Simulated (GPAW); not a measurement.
# PbSe (Clausthalite) (Fm-3m) in GPAW: settings compared

Aim: see how the results for PbSe (Clausthalite) move with the level of theory and the settings. Levels: BLYP, PBE. Tasks: relaxation of cell and atoms, single point.

Everything below comes from runs of GPAW 26.7.0. Logs are shortened: lines on timing, memory, paths and dates and some standing lists are left out, and cuts for length are marked. The log counts tension as positive stress, the text compression.

**What was measured.**

A printed reference work, monograph reports, for a bulk crystal of PbSe: band gap 0.15 eV (direct) at 4.2 K; band gap 0.28 eV (direct) at 300 K.

The results are compared with them further down.

### 1 The structure

Symmetry: Fm-3m, No. 225, cubic system. Conventional cell: a = 6.121 Å, b = 6.121 Å, c = 6.121 Å, α = 90.00°, β = 90.00°, γ = 90.00°. Pb (site symmetry m-3m) is surrounded by 6 Se at 3.06 Å. Se (site symmetry m-3m) is surrounded by 6 Pb at 3.06 Å.

### 2 Relaxation of cell and atoms, BLYP

Input file run.py:

```python
from ase.filters import FrechetCellFilter
from ase.io import read, write
from ase.optimize import BFGS
from gpaw import GPAW, PW, setup_paths

setup_paths.insert(0, '.')

atoms = read('PbSe.xyz')

calc = GPAW(mode=PW(600),
            xc='BLYP',
            kpts={'size': (8, 8, 8), 'gamma': True},
            occupations={'name': 'fermi-dirac', 'width': 0.05},
            nbands=19,
            convergence={'density': 1e-05, 'forces': 0.0001},
            eigensolver='davidson',
            maxiter=150,
            txt='gpaw.txt')
atoms.calc = calc
opt = BFGS(FrechetCellFilter(atoms), trajectory='relax.traj', logfile='-')
done = opt.run(fmax=0.02, steps=100)
calc.write('gs.gpw')
write('result.traj', atoms)
print('Converged:', done)
print('Cell:', atoms.cell.cellpar().round(4))
print('Volume:', round(atoms.get_volume(), 4))
print(atoms.get_scaled_positions().round(5))
```

Input file PbSe.xyz:

```xyz
2
Lattice="0.0000000000 3.0606500000 3.0606500000 3.0606500000 0.0000000000 3.0606500000 3.0606500000 3.0606500000 0.0000000000" Properties=species:S:1:pos:R:3 pbc="T T T"
Pb     0.0000000000      0.0000000000      0.0000000000
Se     3.0606500000      3.0606500000      3.0606500000
```

Potentials or basis: PAW data sets generated in the run's folder for this functional, pw.

The run is started by

```
gpaw-setup -f BLYP Pb Se
OMP_NUM_THREADS=1 python run.py
```

gpaw.txt:

```text
__  _  _
 | _ |_)|_||  |
 |__||  | ||/\| - 26.7.0

Input parameters:
  mode=PW(ecut=600.0),
  convergence={'density': 1e-05, 'forces': 0.0001},
  eigensolver=Davidson(niter=2),
  kpts=MonkhorstPack(size=(8, 8, 8), gamma=True),
  maxiter=150,
  nbands=19,
  occupations=Occupations(name='fermi-dirac', width=0.05),
  xc=XC(name='BLYP')

Diagonalizing LCAO Hamiltonian
Converting LCAO to pw mode

                Se

       Pb

Atoms  # Å, Bohr magnetons
|   | symbol |        x |        y |        z |    initial magnetic moments |
|---|--------|----------|----------|----------|-----------------------------|
| 0 |     Pb | 0.000000 | 0.000000 | 0.000000 | ( 0.0000,  0.0000,  0.0000) |
| 1 |     Se | 3.060650 | 3.060650 | 3.060650 | ( 0.0000,  0.0000,  0.0000) |

Unit cell  # Å
| periodic |        x |        y |        z |  lengths |    angles |
|----------|----------|----------|----------|----------|-----------|
|      yes | 0.000000 | 3.060650 | 3.060650 | 4.328413 | 60.000000 |
|      yes | 3.060650 | 0.000000 | 3.060650 | 4.328413 | 60.000000 |
|      yes | 3.060650 | 3.060650 | 0.000000 | 4.328413 | 60.000000 |

Number of symmetries: 48
Symmetry operations  # r_c * U_cc + t_c -> r_c
|    | kind |            matrix            |
|----|------|------------------------------|
|  0 |  σ   |  1, 0, 0,  1, 0,-1,  1,-1, 0 |
|  1 |  C2  |  1, 0, 0,  1,-1, 0,  1, 0,-1 |
|  2 |  E   |  1, 0, 0,  0, 1, 0,  0, 0, 1 |
|  3 |  σ   |  1, 0, 0,  0, 0, 1,  0, 1, 0 |
|  4 |  C4  |  1, 0,-1,  1, 0, 0,  1,-1, 0 |
|  5 |  S6  |  1, 0,-1,  1,-1, 0,  1, 0, 0 |
|  6 |  σ   |  1, 0,-1,  0, 1,-1,  0, 0,-1 |
|  7 |  C3  |  1, 0,-1,  0, 0,-1,  0, 1,-1 |
|  8 |  S6  |  1,-1, 0,  1, 0, 0,  1, 0,-1 |
|  9 |  C4  |  1,-1, 0,  1, 0,-1,  1, 0, 0 |
| 10 |  C3  |  1,-1, 0,  0,-1, 1,  0,-1, 0 |
| 11 |  σ   |  1,-1, 0,  0,-1, 0,  0,-1, 1 |
| 12 |  σ   |  0, 1, 0,  1, 0, 0,  0, 0, 1 |
| 13 |  C4  |  0, 1, 0,  0, 1,-1, -1, 1, 0 |
[... 160 lines left out ...]
convergence criteria:
- Maximum integral of absolute [dens]ity change: 1e-05 electrons / valence electron
- Maximum change in the atomic [forces] across last 2 cycles: 0.0001 eV/Ang OR
Maximum error relative to the maximum force is below inf
- Maximum [total energy] change in last 3 cyles: 0.0005 eV / valence electron
- Maximum integral of absolute [eigenst]ate change: 4e-08 eV^2 / valence electron
maximum number of iterations: 150

SCF iterations
|iter     | |      energy | eigst |  dens |force |
|---------|-|-------------|-------|-------|------|
|iter:   1| |   -7.576361 | -0.30 |       |      |
|iter:   2| |   -7.495506 | -1.63 | -1.17 |      |
|iter:   3| |   -7.236678 | -1.80 | -1.22 |      |
|iter:   4| |   -7.238155 | -3.55 | -1.86 |      |
|iter:   5| |   -7.238882c| -4.16 | -2.20 |      |
|iter:   6| |   -7.238892c| -5.15 | -3.29 |      |
|iter:   7| |   -7.238896c| -6.38 | -3.75 |      |
|iter:   8| |   -7.238896c| -6.94 | -4.21 |      |
|iter:   9| |   -7.238896c| -7.69c| -4.94 |      |
|iter:  10| |   -7.238896c| -8.25c| -5.52c|      |
|iter:  11| |   -7.238896c| -8.97c| -6.37c|-22.41c|

Converged in 11 steps
Energy contributions relative to reference atoms: (reference = -633418.485990)

Energy contributions:
  Kinetic:          25.060055
  Coulomb:         -24.530803
  Zero:              0.070647
  External:          0.000000
  Xc:               -7.838710
  Entropy:          -0.000172
  Spinorbit:         0.000000
  ----------------------------
  Free energy:      -7.238982
  Extrapolated:     -7.238896
[... 32 lines left out ...]
Stress tensor  # eV/Ang^3
|         x |         y |         z |
|-----------|-----------|-----------|
| -0.035614 |  0.000000 |  0.000000 |
|  0.000000 | -0.035614 | -0.000000 |
|  0.000000 | -0.000000 | -0.035614 |

Forces  # eV/Ang
|       x |       y |        z |
|---------|---------|----------|
| 0.00000 | 0.00000 |  0.00000 |  # Pb   0
| 0.00000 | 0.00000 | -0.00000 |  # Se   1

Interpolating wave functions to new cell

                Se

       Pb

Atoms  # Å, Bohr magnetons
|   | symbol |        x |        y |        z |    initial magnetic moments |
|---|--------|----------|----------|----------|-----------------------------|
| 0 |     Pb | 0.000000 | 0.000000 | 0.000000 | ( 0.0000,  0.0000,  0.0000) |
| 1 |     Se | 3.083054 | 3.083054 | 3.083054 | ( 0.0000,  0.0000,  0.0000) |

Unit cell  # Å
| periodic |        x |        y |        z |  lengths |    angles |
|----------|----------|----------|----------|----------|-----------|
|      yes | 0.000000 | 3.083054 | 3.083054 | 4.360097 | 60.000000 |
|      yes | 3.083054 | 0.000000 | 3.083054 | 4.360097 | 60.000000 |
|      yes | 3.083054 | 3.083054 | 0.000000 | 4.360097 | 60.000000 |

Number of symmetries: 48
Symmetry operations  # r_c * U_cc + t_c -> r_c
|    | kind |            matrix            |
|----|------|------------------------------|
|  0 |  σ   |  1, 0, 0,  1, 0,-1,  1,-1, 0 |
|  1 |  C2  |  1, 0, 0,  1,-1, 0,  1, 0,-1 |
|  2 |  E   |  1, 0, 0,  0, 1, 0,  0, 0, 1 |
|  3 |  σ   |  1, 0, 0,  0, 0, 1,  0, 1, 0 |
|  4 |  C4  |  1, 0,-1,  1, 0, 0,  1,-1, 0 |
|  5 |  S6  |  1, 0,-1,  1,-1, 0,  1, 0, 0 |
|  6 |  σ   |  1, 0,-1,  0, 1,-1,  0, 0,-1 |
|  7 |  C3  |  1, 0,-1,  0, 0,-1,  0, 1,-1 |
|  8 |  S6  |  1,-1, 0,  1, 0, 0,  1, 0,-1 |
|  9 |  C4  |  1,-1, 0,  1, 0,-1,  1, 0, 0 |
| 10 |  C3  |  1,-1, 0,  0,-1, 1,  0,-1, 0 |
| 11 |  σ   |  1,-1, 0,  0,-1, 0,  0,-1, 1 |
| 12 |  σ   |  0, 1, 0,  1, 0, 0,  0, 0, 1 |
| 13 |  C4  |  0, 1, 0,  0, 1,-1, -1, 1, 0 |
[... 168 lines left out ...]
SCF iterations
|iter     | |      energy | eigst |  dens |force |
|---------|-|-------------|-------|-------|------|
|iter:   1| |   -7.315281 |       |       |      |
|iter:   2| |   -7.309572 | -3.29 | -1.77 |      |
|iter:   3| |   -7.279475 | -2.46 | -1.80 |      |
|iter:   4| |   -7.278350 | -3.98 | -2.46 |      |
|iter:   5| |   -7.278638c| -4.00 | -2.83 |      |
|iter:   6| |   -7.278730c| -4.27 | -3.17 |      |
|iter:   7| |   -7.278740c| -5.29 | -3.91 |      |
|iter:   8| |   -7.278744c| -5.77 | -4.34 |      |
|iter:   9| |   -7.278744c| -6.93 | -4.92 |      |
|iter:  10| |   -7.278744c| -7.02 | -5.23c|      |
|iter:  11| |   -7.278744c| -8.82c| -5.38c|      |
|iter:  12| |   -7.278744c| -9.81c| -6.16c|-23.61c|

Converged in 12 steps
Energy contributions relative to reference atoms: (reference = -633418.485990)

Energy contributions:
  Kinetic:          23.100763
  Coulomb:         -22.915611
  Zero:              0.068402
  External:          0.000000
  Xc:               -7.532247
  Entropy:          -0.000104
  Spinorbit:         0.000000
  ----------------------------
  Free energy:      -7.278796
  Extrapolated:     -7.278744
[... 32 lines left out ...]
Stress tensor  # eV/Ang^3
|         x |         y |         z |
|-----------|-----------|-----------|
| -0.027222 |  0.000000 |  0.000000 |
|  0.000000 | -0.027222 | -0.000000 |
|  0.000000 | -0.000000 | -0.027222 |

Forces  # eV/Ang
|       x |        y |        z |
|---------|----------|----------|
| 0.00000 | -0.00000 | -0.00000 |  # Pb   0
| 0.00000 |  0.00000 | -0.00000 |  # Se   1

Interpolating wave functions to new cell

                 Se

       Pb

Atoms  # Å, Bohr magnetons
|   | symbol |        x |        y |         z |    initial magnetic moments |
|---|--------|----------|----------|-----------|-----------------------------|
| 0 |     Pb | 0.000000 | 0.000000 | -0.000000 | ( 0.0000,  0.0000,  0.0000) |
| 1 |     Se | 3.164432 | 3.164432 |  3.164432 | ( 0.0000,  0.0000,  0.0000) |

Unit cell  # Å
| periodic |         x |        y |         z |  lengths |    angles |
|----------|-----------|----------|-----------|----------|-----------|
|      yes | -0.000000 | 3.164432 |  3.164432 | 4.475183 | 60.000000 |
|      yes |  3.164432 | 0.000000 |  3.164432 | 4.475183 | 60.000000 |
|      yes |  3.164432 | 3.164432 | -0.000000 | 4.475183 | 60.000000 |

Number of symmetries: 48
Symmetry operations  # r_c * U_cc + t_c -> r_c
|    | kind |            matrix            |
|----|------|------------------------------|
|  0 |  σ   |  1, 0, 0,  1, 0,-1,  1,-1, 0 |
|  1 |  C2  |  1, 0, 0,  1,-1, 0,  1, 0,-1 |
|  2 |  E   |  1, 0, 0,  0, 1, 0,  0, 0, 1 |
|  3 |  σ   |  1, 0, 0,  0, 0, 1,  0, 1, 0 |
|  4 |  C4  |  1, 0,-1,  1, 0, 0,  1,-1, 0 |
|  5 |  S6  |  1, 0,-1,  1,-1, 0,  1, 0, 0 |
|  6 |  σ   |  1, 0,-1,  0, 1,-1,  0, 0,-1 |
|  7 |  C3  |  1, 0,-1,  0, 0,-1,  0, 1,-1 |
|  8 |  S6  |  1,-1, 0,  1, 0, 0,  1, 0,-1 |
|  9 |  C4  |  1,-1, 0,  1, 0,-1,  1, 0, 0 |
| 10 |  C3  |  1,-1, 0,  0,-1, 1,  0,-1, 0 |
| 11 |  σ   |  1,-1, 0,  0,-1, 0,  0,-1, 1 |
| 12 |  σ   |  0, 1, 0,  1, 0, 0,  0, 0, 1 |
| 13 |  C4  |  0, 1, 0,  0, 1,-1, -1, 1, 0 |
[... 168 lines left out ...]
SCF iterations
|iter     | |      energy | eigst |  dens |force |
|---------|-|-------------|-------|-------|------|
|iter:   1| |   -7.811272 |       |       |      |
|iter:   2| |   -7.738699 | -2.09 | -1.21 |      |
|iter:   3| |   -7.352579 | -1.39 | -1.24 |      |
|iter:   4| |   -7.342412 | -2.96 | -1.94 |      |
|iter:   5| |   -7.346025 | -2.87 | -2.31 |      |
|iter:   6| |   -7.346747c| -3.27 | -2.64 |      |
|iter:   7| |   -7.346854c| -4.24 | -3.35 |      |
|iter:   8| |   -7.346885c| -4.71 | -3.80 |      |
|iter:   9| |   -7.346886c| -5.85 | -4.35 |      |
|iter:  10| |   -7.346888c| -5.98 | -4.68 |      |
|iter:  11| |   -7.346888c| -7.82c| -4.88 |      |
|iter:  12| |   -7.346888c| -8.36c| -5.60c|      |
|iter:  13| |   -7.346888c| -9.46c| -6.35c|-23.20c|

Converged in 13 steps
Energy contributions relative to reference atoms: (reference = -633418.485990)

Energy contributions:
  Kinetic:          16.801151
  Coulomb:         -17.700198
  Zero:              0.060642
  External:          0.000000
  Xc:               -6.508474
  Entropy:          -0.000021
  Spinorbit:         0.000000
  ----------------------------
  Free energy:      -7.346898
  Extrapolated:     -7.346888
[... 32 lines left out ...]
Stress tensor  # eV/Ang^3
|         x |         y |         z |
|-----------|-----------|-----------|
| -0.002760 | -0.000000 | -0.000000 |
| -0.000000 | -0.002760 |  0.000000 |
| -0.000000 |  0.000000 | -0.002760 |

Forces  # eV/Ang
|       x |        y |       z |
|---------|----------|---------|
| 0.00000 | -0.00000 | 0.00000 |  # Pb   0
| 0.00000 |  0.00000 | 0.00000 |  # Se   1

Interpolating wave functions to new cell

                 Se

       Pb

Atoms  # Å, Bohr magnetons
|   | symbol |        x |        y |         z |    initial magnetic moments |
|---|--------|----------|----------|-----------|-----------------------------|
| 0 |     Pb | 0.000000 | 0.000000 | -0.000000 | ( 0.0000,  0.0000,  0.0000) |
| 1 |     Se | 3.174598 | 3.174598 |  3.174598 | ( 0.0000,  0.0000,  0.0000) |

Unit cell  # Å
| periodic |         x |        y |        z |  lengths |    angles |
|----------|-----------|----------|----------|----------|-----------|
|      yes | -0.000000 | 3.174598 | 3.174598 | 4.489560 | 60.000000 |
|      yes |  3.174598 | 0.000000 | 3.174598 | 4.489560 | 60.000000 |
|      yes |  3.174598 | 3.174598 | 0.000000 | 4.489560 | 60.000000 |

Number of symmetries: 48
Symmetry operations  # r_c * U_cc + t_c -> r_c
|    | kind |            matrix            |
|----|------|------------------------------|
|  0 |  σ   |  1, 0, 0,  1, 0,-1,  1,-1, 0 |
|  1 |  C2  |  1, 0, 0,  1,-1, 0,  1, 0,-1 |
|  2 |  E   |  1, 0, 0,  0, 1, 0,  0, 0, 1 |
|  3 |  σ   |  1, 0, 0,  0, 0, 1,  0, 1, 0 |
|  4 |  C4  |  1, 0,-1,  1, 0, 0,  1,-1, 0 |
|  5 |  S6  |  1, 0,-1,  1,-1, 0,  1, 0, 0 |
|  6 |  σ   |  1, 0,-1,  0, 1,-1,  0, 0,-1 |
|  7 |  C3  |  1, 0,-1,  0, 0,-1,  0, 1,-1 |
|  8 |  S6  |  1,-1, 0,  1, 0, 0,  1, 0,-1 |
|  9 |  C4  |  1,-1, 0,  1, 0,-1,  1, 0, 0 |
| 10 |  C3  |  1,-1, 0,  0,-1, 1,  0,-1, 0 |
| 11 |  σ   |  1,-1, 0,  0,-1, 0,  0,-1, 1 |
| 12 |  σ   |  0, 1, 0,  1, 0, 0,  0, 0, 1 |
| 13 |  C4  |  0, 1, 0,  0, 1,-1, -1, 1, 0 |
[... 228 lines left out ...]
Stress tensor  # eV/Ang^3
|         x |         y |         z |
|-----------|-----------|-----------|
| -0.000272 |  0.000000 |  0.000000 |
|  0.000000 | -0.000272 |  0.000000 |
|  0.000000 |  0.000000 | -0.000272 |

Forces  # eV/Ang
|        x |        y |        z |
|----------|----------|----------|
| -0.00000 | -0.00000 | -0.00000 |  # Pb   0
|  0.00000 | -0.00000 | -0.00000 |  # Se   1

# Writing to gs.gpw (mode='')
```

Run time: 69 s. Hardware: 1 thread of Arm Neoverse V2, shared host; peak memory 0.24 GiB.

What came out:

* Free energy: -7.3478 eV
* Relaxed volume: 31.99 Å³/atom
* Relaxed cell: a = 4.490 Å, b = 4.490 Å, c = 4.490 Å, α = 60.00°, β = 60.00°, γ = 60.00°
* Space group after relaxing (to 0.05 Å): Fm-3m (No. 225)
* Energy gained by relaxing: 54.5 meV/atom
* Ionic steps: 4
* Pressure after relaxing: 0.0 GPa
* Band gap on the k mesh: 0.65 eV, direct

Step by step:
```csv
step,energy change (eV),largest force (eV/Å),pressure (GPa),volume (Å³)
1,0.0000,0.0000,5.71,57.34
2,-0.0398,0.0000,4.36,58.61
3,-0.1080,0.0000,0.44,63.37
4,-0.1089,0.0000,0.04,63.99
```

Final structure:
```
Pb Se
1.0
     0.00000    3.17460    3.17460
     3.17460    0.00000    3.17460
     3.17460    3.17460    0.00000
Pb Se
1 1
Cartesian
  0.0000 0.0000 0.0000
  3.1746 3.1746 3.1746
```

Levels at points of the mesh, in eV from the valence-band top:
| k point | band 6 | band 7 | band 8 | band 9 | band 10 | band 11 | band 12 | band 13 | band 14 | band 15 |
| --- | --- | --- | --- | --- | --- | --- | --- | --- | --- | --- |
| (0.00, 0.00, 0.00) | -12.70 | -6.51 | -1.35 | -1.35 | -1.35 | 4.38 | 4.38 | 4.38 | 7.01 | 7.01 |
| (0.50, 0.50, 0.00) | -11.67 | -7.26 | -3.98 | -2.50 | -2.50 | 4.51 | 5.13 | 5.13 | 5.58 | 11.11 |
| (0.50, 0.50, 0.50) | -11.89 | -8.24 | -0.99 | -0.99 | 0.00 | 0.65 | 1.90 | 1.90 | 8.79 | 10.17 |

Caveat: the real-space grid changes only in steps as the cell moves; spin-orbit coupling is left out, which as a rule narrows the gap of such compounds by several tenths of an eV; the volume moved by +12 % from the deposited cell, more than functionals usually miss.

### 3 Single point, PBE

Input file run.py:

```python
from ase.dft.bandgap import bandgap
from ase.io import read, write
from ase.units import GPa
from gpaw import GPAW, PW

atoms = read('POSCAR')

calc = GPAW(mode=PW(600),
            xc='PBE',
            kpts={'size': (8, 8, 8), 'gamma': True},
            occupations={'name': 'methfessel-paxton', 'order': 0, 'width': 0.012},
            nbands=19,
            convergence={'density': 1e-05, 'energy': 1e-05},
            maxiter=150,
            txt='gpaw.txt')
atoms.calc = calc
energy = atoms.get_potential_energy()
forces = atoms.get_forces()
stress = atoms.get_stress()
calc.write('gs.gpw')
write('result.traj', atoms)
print(f'Energy: {energy:.6f} eV')
print('Forces (eV/A):')
print(forces.round(4))
print('Stress (GPa):', (stress / GPa).round(3))
print('Fermi level:', round(calc.get_fermi_level(), 4), 'eV')
print(f'Gap: {bandgap(calc)[0]:.4f} eV, direct: {bandgap(calc, direct=True)[0]:.4f} eV')
```

Input file POSCAR:

```
PbSe
1.0
    0.0000000000      3.0606500000      3.0606500000
    3.0606500000      0.0000000000      3.0606500000
    3.0606500000      3.0606500000      0.0000000000
Pb Se
1 1
Direct
    0.0000000000      0.0000000000      0.0000000000
    0.5000000000      0.5000000000      0.5000000000
```

Potentials or basis: GPAW PAW data sets (gpaw-data 1.2.1), pw.

The run is started by

```
OMP_NUM_THREADS=1 python run.py
```

Wall time 14 s (1 thread of Arm Neoverse V2, shared host); peak memory 0.17 GiB.

The run converged. Its results:

| Property | Result |
| --- | --- |
| Free energy | -8.3996 eV |
| Pressure | 2.2 GPa |
| Band gap on the k mesh | 0.24 eV, direct |

Levels at points of the mesh, in eV from the valence-band top:
```csv
k point,band 8,band 9,band 10,band 11,band 12,band 13
"(0.00, 0.00, 0.00)",-1.93,-1.93,-1.93,4.65,4.65,4.65
"(0.50, 0.50, 0.00)",-5.03,-3.28,-3.28,3.66,5.55,5.55
"(0.50, 0.50, 0.50)",-1.51,-1.51,0.00,0.24,1.63,1.63
```

Caveat: spin-orbit coupling is left out, which as a rule narrows the gap of such compounds by several tenths of an eV.

### 4 Single point, PBE

run.py, as its differences from that of step 3:

```diff
@@ -10,3 +10,3 @@
             kpts={'size': (8, 8, 8), 'gamma': True},
-            occupations={'name': 'methfessel-paxton', 'order': 0, 'width': 0.012},
+            occupations={'name': 'methfessel-paxton', 'order': 0, 'width': 0.013000000000000001},
             nbands=19,
```

POSCAR is that of step 3.

The run is started by

```
OMP_NUM_THREADS=1 python run.py
```

Run time: 14 s. Hardware: 1 thread of Arm Neoverse V2, shared host; peak memory 0.17 GiB.

Results (log left out):

```yaml
Free_energy: -8.3996 eV
Pressure: 2.2 GPa
Band_gap_on_the_k_mesh: 0.24 eV, direct
```

Levels at points of the mesh, in eV from the valence-band top:
```csv
k point,band 6,band 7,band 8,band 9,band 10,band 11,band 12,band 13,band 14,band 15
"(0.00, 0.00, 0.00)",-13.62,-6.27,-1.93,-1.93,-1.93,4.65,4.65,4.65,6.49,6.49
"(0.50, 0.50, 0.00)",-12.19,-7.34,-5.03,-3.28,-3.28,3.66,5.55,5.55,5.99,11.28
"(0.50, 0.50, 0.50)",-12.56,-8.78,-1.51,-1.51,0.00,0.24,1.63,1.63,8.52,10.15
```

Caveat: spin-orbit coupling is left out, which as a rule narrows the gap of such compounds by several tenths of an eV.

[end of part 1 of 3]
